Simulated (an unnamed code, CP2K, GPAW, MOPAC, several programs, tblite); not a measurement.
**Many methods on one cell: RbAu (Pm-3m)**

A 2-atom cell of RbAu (Pm-3m) from a materials database, relaxed with r2SCAN in the unnamed code, was computed with several methods. It is cubic, Pm-3m (No. 221); a = 4.100 Å in the conventional setting, 34.45 Å³ an atom. Rb is surrounded by 8 Au at 3.55 Å; Au is surrounded by 8 Rb at 3.55 Å. The values are computed, spin-unpolarised, and not measurements.

```cif
data_structure
_symmetry_space_group_name_H-M 'P 1'
_symmetry_Int_Tables_number 1
_cell_length_a 4.0997
_cell_length_b 4.0997
_cell_length_c 4.0997
_cell_angle_alpha 90.000
_cell_angle_beta 90.000
_cell_angle_gamma 90.000
_cell_volume 68.90
loop_
_atom_site_label
_atom_site_type_symbol
_atom_site_fract_x
_atom_site_fract_y
_atom_site_fract_z
_atom_site_occupancy
Rb1 Rb 0.50000 0.50000 0.50000 1
Au1 Au 0.00000 0.00000 0.00000 1
```

Gaps and times are for a single point on this cell; volume and bulk modulus come from each method's own relaxation or energy curve at fixed shape. Times are rough, from shared hosts (Intel Xeon 6975P-C), and each method has its own mesh and cell size. A dagger marks a closed or tiny gap in a crystal that DFT finds insulating: a failure of the method or a wrong SCF state. PM7 (MOPAC) and GFN1-xTB (tblite): levels, charges or heat of formation failed a check of plausibility, so no values are given. PM6 (MOPAC), PM7 (MOPAC), GFN1-xTB (tblite) treat a cluster of cells at its zone centre, which samples few k points: where these miss a band edge, the gap comes out too large for that reason alone. Gaps from k meshes are read at a limited set of points (mesh, symmetry points, PBE's band edges), so each method's own least gap may be somewhat smaller. xTB and the PM methods were fitted mostly to molecules, and can miss a solid's gap by electronvolts. Minimal bases can be far off for gaps. GLLB-SC's gap includes the derivative discontinuity. d marks a direct gap, i an indirect one (no mark: not told apart), a dash a value that wasn't computed or didn't pass its checks.

```tsv
method	kind	gap (eV)	own volume (Å³/atom)	bulk modulus (GPa)	atoms computed	processor time
light PBE (260 eV and a coarse mesh)	light plane-wave	0.15 i	–	–	2	0.42 s
PM7 (MOPAC)	semi-empirical	–	–	–	16	–
GFN1-xTB (tblite)	tight binding	–	–	–	16	–
PM6 (MOPAC)	semi-empirical	0.53	–	–	16	–
PBE	semilocal	0.23 i	36.99	12	2	1.3 s
r2SCAN	semilocal	0.54 i	34.45	16	2	2.5 s
GLLB-SC (GPAW)	model potential	1.96	–	–	2	–
PBE/SZV (CP2K)	small basis	overlap 0.28†	–	–	2	–
PBE/single zeta (GPAW)	small basis	0.16 i	–	–	2	–
PBE/DZVP (CP2K)	small basis	0.20 i	37.40	12	2	–
```

Against r2SCAN (0.54 eV) and with closed or daggered gaps left aside, the nearest gap at the points sampled is that of PM6 (MOPAC) (-0.01 eV) and the farthest that of GLLB-SC (GPAW) (+1.42 eV). r2SCAN is only a yardstick of convenience: semilocal gaps usually lie below measured ones, which GLLB-SC and hybrids aim to mend.

Volumes against r2SCAN's: PBE +7.4 %, PBE/DZVP (CP2K) +8.5 %.

Runs without a result: GFN2-xTB (tblite) (single point).

No spin-orbit coupling is included; it can move band edges with weight on the heavy atoms by tenths of an eV.
